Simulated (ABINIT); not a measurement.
# HfS2 (P-3m1) in ABINIT: notebook

The runs below take HfS2 through single point, with PBE, PBEsol.

All numbers are computed with ABINIT 10.8.3 (patched build); they aren't measurements. Logs are shortened: lines on timing, memory, paths and dates and some standing lists are left out, and cuts for length are marked. The log counts tension as positive stress, the text compression.

**The experiment to reproduce.**

“Stress-Tuned Optical Transitions in Layered 1T-MX2 (M= Hf, Zr, Sn; X= S, Se) Crystals”, 2022, arxiv:2210.12074 quotes, for a bulk crystal of HfS2: band gap 1.96 eV (indirect).

The results are compared with them further down.

## 1. The crystal as given

Symmetry: P-3m1, No. 164, trigonal system. The conventional cell has a = 3.640 Å, b = 3.640 Å, c = 6.056 Å, α = 90.00°, β = 90.00°, γ = 120.00°. Hf (site symmetry -3m) is surrounded by 6 S at 2.54 Å. S (site symmetry 3m) has 3 Hf at 2.54 Å as nearest neighbours.

The cell is a database's computed one.

## 2. Single point, PBE

run.abi

```
pp_dirpath "./"
pseudos "Hf.upf, S.upf"

acell 3*1.0
rprim
     6.8779684858     0.0000000000     0.0000000000
    -3.4389842429     5.9564954351     0.0000000000
     0.0000000000     0.0000000000    11.4433545989
ntypat 2
znucl 72 16
natom 3
typat 1 2 2
xcart
     0.0000000000     0.0000000000     0.0000000000
    -0.0000000002     2.1013610942     1.4294031071
     1.8198320902     1.0506805469     4.6261593629 Angstrom

ecut 25.0

kptopt 1
ngkpt 6 6 4
nshiftk 1
shiftk 0.0 0.0 0.0

ixc 11

nband 16
occopt 3
tsmear 0.05 eV

nstep 100
tolvrs 1.0e-10

iomode 3
prtwf 0
prtden 0
prteig 0
prtebands 0
```

Potentials or basis: PseudoDojo NC SR PBE v0.4.1 standard.

The run is started by

```
$ abinit run.abi > log 2>&1
```

run.abo:

```text
.Version 10.8.3 of ABINIT
 Symmetries : space group P-3 m 1 (#164); Bravais hP (primitive hexag.)
================================================================================
 Values of the parameters that define the memory need of the present run
     intxc =       0    ionmov =       0      iscf =       7    lmnmax =       8
     lnmax =       8     mgfft =      54  mpssoang =       4    mqgrid =    3001
     natom =       3  nloc_mem =       1    nspden =       1   nspinor =       1
    nsppol =       1      nsym =      12    n1xccc =    2501    ntypat =       2
    occopt =       3   xclevel =       2
       mpw =        2820          nfft =       55296          nkpt =          24
================================================================================
================================================================================

--------------------------------------------------------------------------------
------------- Echo of variables that govern the present computation ------------
--------------------------------------------------------------------------------
 -outvars: echo values of preprocessed input variables --------
            acell      1.0000000000E+00  1.0000000000E+00  1.0000000000E+00 Bohr
              amu      1.78490000E+02  3.20660000E+01
             ecut      2.50000000E+01 Hartree
              ixc          11
         kptrlatt        6    0    0      0    6    0      0    0    4
          kptrlen      4.12678109E+01
            natom           3
            nband          16
            ngfft          32      32      54
             nkpt          24
            nstep         100
             nsym          12
           ntypat           2
           occopt           3
           prtden           0
        prtebands           0
           prteig           0
            prtwf           0
            rprim      6.8779684858E+00  0.0000000000E+00  0.0000000000E+00
                      -3.4389842429E+00  5.9564954351E+00  0.0000000000E+00
                       0.0000000000E+00  0.0000000000E+00  1.1443354599E+01
          spgroup         164
           tolvrs      1.00000000E-10
           tsmear      1.83746611E-03 Hartree
            typat      1  2  2
           xangst      0.0000000000E+00  0.0000000000E+00  0.0000000000E+00
                      -6.7347316197E-17  2.1013610926E+00  1.4294031051E+00
                       1.8198320888E+00  1.0506805463E+00  4.6261593609E+00
            xcart      0.0000000000E+00  0.0000000000E+00  0.0000000000E+00
                      -1.2726798293E-16  3.9709969567E+00  2.7011803921E+00
                       3.4389842429E+00  1.9854984784E+00  8.7421742068E+00
             xred      0.0000000000E+00  0.0000000000E+00  0.0000000000E+00
                       3.3333333333E-01  6.6666666667E-01  2.3604794982E-01
                       6.6666666667E-01  3.3333333333E-01  7.6395205018E-01
            znucl       72.00000   16.00000

[... 111 lines left out ...]
       0.000000000000      0.000000000000      0.000000000000
       0.333333333333      0.666666666667      0.236047949815
       0.666666666667      0.333333333333      0.763952050185
 rms dE/dt=  1.9794E-02; max dE/dt=  4.1989E-02; dE/dt below (all hartree)
    1       0.000000000000      0.000000000000      0.000000000000
    2      -0.000000000000      0.000000000000     -0.041989080503
    3       0.000000000000     -0.000000000000      0.041989080503

 cartesian coordinates (angstrom) at end:
    1      0.00000000000000     0.00000000000000     0.00000000000000
    2     -0.00000000000000     2.10136109264286     1.42940310505588
    3      1.81983208876259     1.05068054632143     4.62615936085588

 cartesian forces (hartree/bohr) at end:
    1      0.00000000000000    -0.00000000000000    -0.00000000000000
    2      0.00000000000000    -0.00000000000000     0.00366929820624
    3     -0.00000000000000     0.00000000000000    -0.00366929820624
 frms,max,avg= 1.7297238E-03 3.6692982E-03   0.000E+00  0.000E+00  0.000E+00 h/b

 cartesian forces (eV/Angstrom) at end:
    1      0.00000000000000    -0.00000000000000    -0.00000000000000
    2      0.00000000000000    -0.00000000000000     0.18868290008018
    3     -0.00000000000000     0.00000000000000    -0.18868290008018
 frms,max,avg= 8.8945972E-02 1.8868290E-01   0.000E+00  0.000E+00  0.000E+00 e/A
 length scales=  1.000000000000  1.000000000000  1.000000000000 bohr
              =  0.529177210544  0.529177210544  0.529177210544 angstroms
 Fermi (or HOMO) energy (hartree) =   0.18375   Average Vxc (hartree)=  -0.35348
 Eigenvalues (hartree) for nkpt=  24  k points:
 kpt#   1, nband= 16, wtk=  0.00694, kpt=  0.0000  0.0000  0.0000 (reduced coord)
  -2.11692   -0.96467   -0.96059   -0.96059   -0.31562   -0.25482   -0.00497    0.06066
   0.06066    0.15940    0.16026    0.16026    0.23672    0.23672    0.26177    0.36495
      occupation numbers for kpt#   1
   2.00000    2.00000    2.00000    2.00000    2.00000    2.00000    2.00000    2.00000
   2.00000    2.00000    1.99999    1.99999    0.00000    0.00000    0.00000    0.00000
 prteigrs : prtvol=0 or 1, do not print more k-points.

--- !EnergyTerms
iteration_state     : {dtset: 1, }
comment             : Components of total free energy in Hartree
kinetic             :  2.21194956213620E+01
hartree             :  1.85242021767024E+01
xc                  : -2.06278020052777E+01
Ewald energy        : -4.65583702172846E+01
psp_core            :  2.04671576845084E+00
local_psp           : -5.99425651273513E+01
non_local_psp       :  5.77864737343183E+00
internal            : -7.86596764099666E+01
'-kT*entropy'       : -1.93009365272210E-08
total_energy        : -7.86596764292675E+01
total_energy_eV     : -2.14043883730069E+03
band_energy         : -1.02172011029985E+01
...

 Cartesian components of stress tensor (hartree/bohr^3)
  sigma(1 1)= -4.67679715E-05  sigma(3 2)=  0.00000000E+00
  sigma(2 2)= -4.67679715E-05  sigma(3 1)=  0.00000000E+00
  sigma(3 3)= -6.95219829E-05  sigma(2 1)=  0.00000000E+00

-Cartesian components of stress tensor (GPa)         [Pressure=  1.5991E+00 GPa]
- sigma(1 1)= -1.37596123E+00  sigma(3 2)=  0.00000000E+00
- sigma(2 2)= -1.37596123E+00  sigma(3 1)=  0.00000000E+00
- sigma(3 3)= -2.04540736E+00  sigma(2 1)=  0.00000000E+00

== END DATASET(S) ==============================================================
================================================================================

 -outvars: echo values of variables after computation  --------
            acell      1.0000000000E+00  1.0000000000E+00  1.0000000000E+00 Bohr
           etotal     -7.8659676429E+01
            fcart      1.3049615007E-29 -2.2602596212E-29 -0.0000000000E+00
                       1.3049615007E-28 -1.3561557727E-28  3.6692982062E-03
                      -1.4354576508E-28  1.5821817348E-28 -3.6692982062E-03
            rprim      6.8779684858E+00  0.0000000000E+00  0.0000000000E+00
                      -3.4389842429E+00  5.9564954351E+00  0.0000000000E+00
                       0.0000000000E+00  0.0000000000E+00  1.1443354599E+01
           strten     -4.6767971507E-05 -4.6767971461E-05 -6.9521982940E-05
                       0.0000000000E+00  0.0000000000E+00  0.0000000000E+00
           xangst      0.0000000000E+00  0.0000000000E+00  0.0000000000E+00
                      -6.7347316197E-17  2.1013610926E+00  1.4294031051E+00
                       1.8198320888E+00  1.0506805463E+00  4.6261593609E+00
             xred      0.0000000000E+00  0.0000000000E+00  0.0000000000E+00
                       3.3333333333E-01  6.6666666667E-01  2.3604794982E-01
                       6.6666666667E-01  3.3333333333E-01  7.6395205018E-01
 Calculation completed.
```

Run time: 32 s. Hardware: 1 thread of Arm Neoverse V2, shared host; peak memory 0.08 GiB.

Results:

| Quantity | Value |
| --- | --- |
| Free energy | -2140.4388 eV |
| Largest force | 0.189 eV/Å |
| Band gap on the k mesh | 1.24 eV, indirect (least direct gap 2.00 eV) |
| Valence electrons inside the program's atomic spheres | Hf 8.33; S 3.96 |

Forces on the atoms (eV/Å):
```
Hf   0.000  0.000  0.000
S    0.000  0.000  0.189
S    0.000  0.000 -0.189
```

Caveat: the cutoff is too short for stress, so the log's stress isn't used; spin-orbit coupling is left out, which moves the levels of the heavy elements; this functional lacks dispersion, which binds the layers, so the pressure and a relaxed spacing across them are unreliable.

## 3. Single point, PBEsol

run.abi

```
pp_dirpath "./"
pseudos "Hf.upf, S.upf"

acell 6.8779684858 6.8779684858 11.4433545989
rprim
     1.0000000000     0.0000000000     0.0000000000
    -0.5000000000     0.8660254038     0.0000000000
     0.0000000000     0.0000000000     1.0000000000
ntypat 2
znucl 72 16
natom 3
typat 1 2 2
xred
     0.0000000000     0.0000000000     0.0000000000
     0.3333333333     0.6666666667     0.2360479500
     0.6666666667     0.3333333333     0.7639520500

ecut 680.284656 eV

kptopt 1
ngkpt 6 6 4
nshiftk 1
shiftk 0.0 0.0 0.0

ixc -116133

nband 16
occopt 3
tsmear 0.05 eV

nstep 100
tolvrs 1.0e-10

iomode 3
prtwf 0
prtden 0
prteig 0
prtebands 0
enunit 2
prtvol 2
```

Potentials or basis: PseudoDojo NC SR PBEsol v0.4.1 standard.

The run is started by

```
$ abinit run.abi > log 2>&1
```

Run time: 39 s. Hardware: 1 thread of Arm Neoverse V1, shared host; peak memory 0.08 GiB.

The run converged. Its results:

- Free energy: -2138.5496 eV
- Pressure: -1.7 GPa
- Largest force: 0.050 eV/Å
- Band gap on the k mesh: 1.14 eV, indirect (least direct gap 1.92 eV)
- Valence electrons inside the program's atomic spheres: Hf 8.33; S 3.94

Forces in eV/Å, atoms in the order of the input:
```
Hf   0.000  0.000  0.000
S    0.000  0.000 -0.050
S    0.000  0.000  0.050
```

Stress tensor (GPa, compression positive):
```
-2.23  0.00  0.00
 0.00 -2.23  0.00
 0.00  0.00 -0.77
```

Levels at points of the mesh, in eV from the valence-band top:
```
           k point  band 9  band 10  band 11  band 12  band 13  band 14  band 15  band 16
(0.00, 0.00, 0.00)   -2.74    -0.03     0.00     0.00     2.00     2.00     2.67     5.37
(0.50, 0.00, 0.00)   -2.42    -2.39    -1.74    -1.21     1.29     4.04     4.05     6.31
(0.00, 0.00, 0.50)   -2.71    -1.61    -0.09    -0.09     1.96     1.96     2.92     5.91
(0.50, 0.00, 0.50)   -2.53    -2.26    -1.03    -0.88     1.14     4.03     4.08     5.74
```

Caveat: the cutoff is short for stress, so the pressure is rough; spin-orbit coupling is left out, which moves the levels of the heavy elements; this functional lacks dispersion, which binds the layers, so the pressure and a relaxed spacing across them are unreliable. A k mesh can miss the band edges.

## 4. Single point, PBE

run.abi, as its differences from that of step 3:

```diff
@@ -3,3 +3,3 @@
 
-acell 6.8779684858 6.8779684858 11.4433545989
+acell 3.63966418 3.63966418 6.05556247 Angstrom
 rprim
@@ -17,3 +17,3 @@
 
-ecut 680.284656 eV
+ecut 789.130201 eV
 
@@ -24,3 +24,3 @@
 
-ixc -116133
+ixc 11
 
@@ -35,6 +35,10 @@
 prtwf 0
-prtden 0
 prteig 0
 prtebands 0
-enunit 2
+enunit 1
 prtvol 2
+prtden 1
+prtvha 1
+prtvclmb 1
+prtpot 1
+prtelf 1
```

Potentials or basis: PseudoDojo NC SR PBE v0.4.1 standard.

The run is started by

```
$ abinit run.abi > log 2>&1
```

It took 50 s on 1 thread of Arm Neoverse V1, shared host; peak memory 0.09 GiB.

Results (log left out):

```
Free energy                                           : -2140.4454 eV
Pressure                                              : 1.8 GPa
Largest force                                         : 0.189 eV/Å
Band gap on the k mesh                                : 1.24 eV, indirect (least direct gap 2.00 eV)
Valence electrons inside the program's atomic spheres : Hf 8.33; S 3.95
```

Forces in eV/Å, atoms in the order of the input:
```
Hf   0.000  0.000  0.000
S    0.000  0.000  0.189
S    0.000  0.000 -0.189
```

Stress tensor (GPa, compression positive):
```
1.56 0.00 0.00
0.00 1.56 0.00
0.00 0.00 2.23
```

Levels at points of the mesh, in eV from the valence-band top:
```csv
k point,band 10,band 11,band 12,band 13,band 14,band 15
"(0.00, 0.00, 0.00)",-0.02,0.00,0.00,2.08,2.08,2.76
"(0.50, 0.00, 0.00)",-2.34,-1.70,-1.19,1.38,4.12,4.13
"(0.00, 0.00, 0.50)",-1.55,-0.09,-0.09,2.05,2.05,3.01
"(0.50, 0.00, 0.50)",-2.23,-1.02,-0.86,1.24,4.11,4.17
```

Caveat: spin-orbit coupling is left out, which moves the levels of the heavy elements; this functional lacks dispersion, which binds the layers, so the pressure and a relaxed spacing across them are unreliable.

## 5. Overview

| level | potentials or basis | cutoff (eV) | gap on the mesh (eV) | pressure (GPa) | largest force (eV/Å) |
| --- | --- | --- | --- | --- | --- |
| PBE | PseudoDojo NC SR PBE v0.4.1 standard | 680 | 1.24 | - | 0.19 |
| PBEsol | PseudoDojo NC SR PBEsol v0.4.1 standard | 680 | 1.14 | -1.7 | 0.05 |
| PBE | PseudoDojo NC SR PBE v0.4.1 standard | 789 | 1.24 | 1.8 | 0.19 |

Alike in all rows: task single point; no spin polarisation; cell as given; k mesh 6 × 6 × 4; smearing fermi-dirac 0.05 eV.

Caveats: spin-orbit coupling is left out, which moves the levels of the heavy elements; this functional lacks dispersion, which binds the layers, so the pressure and a relaxed spacing across them are unreliable; the cutoff is short for stress, so the pressure is rough (some runs).

Total energies depend on the potentials used, so only differences within one code and one set of settings carry meaning.

## 6. Against experiment

Step 4. Against the measured gap of HfS2, 1.96 eV (indirect; quoted in “Stress-Tuned Optical Transitions in Layered 1T-MX2 (M= Hf, Zr, Sn; X= S, Se) Crystals”, 2022, arxiv:2210.12074), the calculated 1.24 eV is off by -0.72 eV. Spin-orbit coupling on Hf is left out. The value is that of PBE on a finite k mesh, which can miss the band edges, without temperature or zero-point motion. Semilocal functionals fall short of measured gaps as a rule. The cell is a database's relaxed one, not the measured one, which moves gaps too.
